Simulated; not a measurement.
Input for the program (plane-wave DFT, PAW):

```yaml
crystal:
  lattice:
    - [4.10885888, 0.0, 0.0]
    - [0.0, 4.10885888, 0.0]
    - [0.0, 0.0, 4.10885888]
  atoms:
    - { symbol: In, position: [0.0, 0.0, 0.0] }
    - { symbol: Ag, position: [0.0, 0.5, 0.5] }
    - { symbol: Ag, position: [0.5, 0.0, 0.5] }
    - { symbol: Ag, position: [0.5, 0.5, 0.0] }
basis:
  ecutwfc: 420
kpoints:
  mp_grid: { grid: [10, 10, 10] }
hamiltonian:
  xc: pbe
scf:
  occupations: { method: gaussian, width: 0.1 }
output:
  forces: true
  stress: true
  eigenvalues: true
```

It can be run as
```bash
dft run input.yaml --threads 1 --pin off --backend cpu --events-out ev --progress --plain --runs-dir out  # memory cap (--max-ram) not shown
```

These are results of DFT PBE, scalar-relativistic, plane waves, PAW, not measurements.

Abridged output:

```
Pseudopotentials: kind: paw
Pseudopotential: In, paw, valence charge 13, recommended cutoff 420 eV (normal)
Pseudopotential: Ag, paw, valence charge 19, recommended cutoff 420 eV (normal)
Functional definition: PBE
Crystal: 4 atoms, lattice volume = 69.369 Å³
Basis set: ecut = 420 eV, 1357 PW (Γ), exchange–correlation on 60×60×60 points (8 copies of the dense FFT grid, shifted against one another)
Bands: 42, of which v1, the nominal top of the filled ones, is band 35 counted from 1 (34 counted from 0)
Symmetry: 48 space group operations
Space group: Pm-3m (ITA 221), of the structure as read, at distance tolerance 4.1e-5 Å
k-points: 56 of 1000
Initial density: superposition of atomic densities (neutral atoms: chi_scale 0, normalization atom), corrected by the library's trained network
Initial wavefunctions: pseudopotential atomic-orbital guess
Functional: x = pbe(κ = 0.804, μ = 0.21951497), c = pbe(β = 0.06672455)
SCF iter   1: F=—  HF=-28369.494947 eV  |F-HF|=—  |Δ(HF+E_count)|=         —  Δρ=1.63e-3  dr2=1.83e-3  ethr=1.77e-3  ⟨swp⟩=6.2  Hψ=8120  notcnv=0  defer=30
SCF iter   2: F=—  HF=-28369.495795 eV  |F-HF|=—  |Δ(HF+E_count)|=   8.48e-4  Δρ=8.75e-4  dr2=5.58e-4  ethr=2.62e-6  ⟨swp⟩=2.2  Hψ=4011  notcnv=0  defer=34
SCF iter   3: F=—  HF=-28369.495794 eV  |F-HF|=—  |Δ(HF+E_count)|=   8.60e-7  Δρ=2.84e-4  dr2=9.69e-5  ethr=7.97e-7  ⟨swp⟩=1.9  Hψ=2390  notcnv=0  defer=34
SCF iter   4: F=—  HF=-28369.495797 eV  |F-HF|=—  |Δ(HF+E_count)|=   3.55e-6  Δρ=8.85e-5  dr2=4.43e-6  ethr=1.38e-7  ⟨swp⟩=2.0  Hψ=3162  notcnv=0  defer=8
automatic band count: iteration 4 solves 41 bands in place of 42: the levels show a gap, and the empty bands left out lie too high to hold charge; the band table lists the bands solved (type scf.n_extra_bands for more)
SCF iter   5: F=—  HF=-28369.495798 eV  |F-HF|=—  |Δ(HF+E_count)|=   2.79e-7  Δρ=2.08e-5  dr2=2.84e-7  ethr=6.32e-9  ⟨swp⟩=2.0  Hψ=3351  notcnv=0  defer=8
SCF iter   6: F=-28369.495798 eV  HF=-28369.495798 eV  |F-HF|=7.29e-9  |Δ(HF+E_count)|=   5.94e-9  Δρ=6.11e-6  dr2=2.77e-8  ethr=1.43e-10  ⟨swp⟩=7.1  Hψ=8987  notcnv=0
SCF 1 converged in 6 iterations: F = -28369.495798 eV  dr2 = 2.77e-8
SCF converged after 6 iterations
Free energy (F): -28369.495798 eV
Harris-Foulkes:  -28369.495798 eV  (|F-HF|=7.29e-9)
Internal energy: -28369.491628 eV  (E = F + TS)
E sigma→0 (E₀):  -28369.493713 eV
Entropy (-TS):   -0.004169 eV (-1.042 meV/atom)
Fermi energy:    17.402302 eV
--- Per-component energies (eV) ---
  E_band       = -670.625451
  E_kinetic    = 1828.542485
  E_local      = -7684.670501  (includes V_loc(G=0)·N_el)
  E_nonlocal   = 605.365891
  E_hartree    = 3461.962794
  E_xc         = -772.671734
  E_vxc        = -807.933588  (∫ρ·V_xc dr)
  E_paw        = -15859.808029  (= ΣΔE_a)
  E_vpaw       = -1535.849559  (= ΣTr[D̂ρ^β])
  E_aug_tail   = 0.001012  (compensation charges beyond the density's cutoff)
  E_ewald      = -9948.213546
  E_smearing   = -0.004169  (= −TS)
--- Forces (eV/Å), atoms counted from 1 ---
  atom   1  In     0.00000000     0.00000000     0.00000000
  atom   2  Ag     0.00000000     0.00000000     0.00000000
  atom   3  Ag     0.00000000     0.00000000     0.00000000
  atom   4  Ag     0.00000000     0.00000000     0.00000000
--- Stress (GPa, compression-positive) ---
        9.298879       0.000000       0.000000
        0.000000       9.298879       0.000000
        0.000000       0.000000       9.298879
  P = ⅓ Tr σ = 9.2989 GPa (92.989 kbar)
--- Band table (eV; the first three rows and the last of 56) ---
  k-point 0: bands = ["-75.1650", "-75.1493", "-75.1493", "-38.6888", "-38.6888", "-38.6888", "-38.6500", "-38.6500", "-38.6500", "-38.5565", "-38.5565", "-38.5565", "2.4753", "2.4753", "2.5160", "2.5160", "2.5160", "7.7207", "10.4204", "11.1062", "11.1062", "11.1062", "11.3342", "11.3342", "12.7380", "12.7380", "12.7380", "13.3787", "13.3787", "13.7347", "14.0382", "14.0382", "14.0382", "17.0653", "17.0653", "17.0653", "20.6334", "22.2911", "22.2911", "25.6358", "25.6358"]
  k-point 1: bands = ["-75.1647", "-75.1496", "-75.1493", "-38.6876", "-38.6876", "-38.6870", "-38.6504", "-38.6504", "-38.6501", "-38.5586", "-38.5574", "-38.5574", "2.4781", "2.4840", "2.5168", "2.5183", "2.5183", "7.8186", "10.4737", "11.1186", "11.1363", "11.1363", "11.3148", "11.3852", "12.6879", "12.6879", "12.7183", "13.3246", "13.3765", "13.6912", "13.8976", "13.8976", "14.0383", "16.4147", "17.3273", "17.3273", "20.9002", "22.3172", "22.8234", "25.3993", "25.5061"]
  k-point 2: bands = ["-75.1637", "-75.1506", "-75.1493", "-38.6841", "-38.6841", "-38.6818", "-38.6515", "-38.6515", "-38.6503", "-38.5642", "-38.5599", "-38.5599", "2.4855", "2.5070", "2.5189", "2.5243", "2.5243", "8.1076", "10.6240", "11.1525", "11.2221", "11.2221", "11.2457", "11.5315", "12.5625", "12.5625", "12.6654", "13.1708", "13.3646", "13.5705", "13.5793", "13.5793", "14.0386", "15.1904", "17.9990", "17.9990", "21.0544", "22.4015", "24.1921", "24.8185", "24.8185"]
  k-point 55: bands = ["-75.1545", "-75.1545", "-75.1545", "-38.7012", "-38.7012", "-38.7012", "-38.6682", "-38.6141", "-38.6141", "-38.6141", "-38.5387", "-38.5387", "2.4795", "2.4795", "2.4795", "2.6050", "2.6050", "9.3564", "11.0845", "11.0845", "11.0845", "11.9640", "11.9640", "11.9640", "12.8563", "12.8563", "12.8563", "12.9746", "12.9746", "13.8076", "13.8076", "13.8076", "14.9118", "14.9118", "14.9118", "16.4565", "17.0954", "19.4367", "19.4367", "19.4367", "30.8691"]
```

The calculation finished and met its thresholds.

Timing: the PBE single point behind this (4 atoms in its input) took 8.2 s on one thread (processor not recorded). The program was a development build.
